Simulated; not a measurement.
## Field gradients at the nuclei in Ta5Si3

The cell is a structure deposited in the COD, its atoms then relaxed with PBE in this cell.

```cif
data_Ta5Si3
_symmetry_space_group_name_H-M 'I4/mcm'
_symmetry_Int_Tables_number 140
_cell_length_a 6.5170
_cell_length_b 6.5170
_cell_length_c 11.8730
_cell_angle_alpha 90.000
_cell_angle_beta 90.000
_cell_angle_gamma 90.000
loop_
_atom_site_label
_atom_site_type_symbol
_atom_site_symmetry_multiplicity
_atom_site_Wyckoff_symbol
_atom_site_fract_x
_atom_site_fract_y
_atom_site_fract_z
Ta1 Ta 16 l 0.1646 0.6646 0.1503
Ta9 Ta 4 c 0.0000 0.0000 0.0000
Si11 Si 4 a 0.0000 0.0000 0.2500
Si13 Si 8 h 0.8699 0.3699 0.5000
```

One atom of each set is listed; the run and its k-mesh use a cell of 16 atoms with edges of 7.52, 7.52, 7.52 Å.

Method: Kohn–Sham DFT, PBE, plane waves and PAW, scalar-relativistic, 420 eV cutoff, Γ-centred 8×8×8 k-points, Fermi–Dirac smearing 0.05 eV.

C_Q = eQV_zz/h, which is 24.18 MHz for Q = 1 b and V_zz = 10²¹ V/m²; η = (V_xx − V_yy)/V_zz. ν_Q = 3|C_Q|/[2I(2I − 1)].

Ta-181: I = 7/2, Q = 3170 mb. Q values from Pyykkö, Mol. Phys. 116, 1328 (2018).

| site | atoms | first shell | C_Q (MHz) | η | ν_Q (MHz) |
| --- | --- | --- | --- | --- | --- |
| Ta1 | 8 | 5 Si at 2.60–2.71 Å, 6 Ta at 2.84–3.19 Å; also 5 Ta at 3.44–3.57 Å | -710 | 0.76 | 50.7 |
| Ta9 | 2 | 6 Si at 2.56–2.97 Å, 8 Ta at 3.02 Å | 961 | 0.00 | 68.7 |

An axis of threefold or higher order runs through Ta9, so V_zz lies along it and η is zero.

Si has no stable isotope with a ground-state quadrupole moment in the table, so these sites are left out.

With no gap above 0.1 eV, as in a metal, the gradients converge slowly in k; expect changes of a tenth or more on a denser mesh. Without spin–orbit coupling the gradients at and beside Ta can be off by some per cent, at some sites by more. With these PAW files V_zz is typically within 2 to 3 % of all-electron values, but misses above 10 % occur on Ta.

The relaxation (5 steps) took 63 s of wall time (4.1 min of CPU time) and 1.7 GiB at its peak, on 4 threads of Intel Xeon Platinum 8488C (Sapphire Rapids) (x86_64; 16 cores open to the job, memory cap 8.0 GiB, no GPU), a shared host with a load of 0.3 a core.
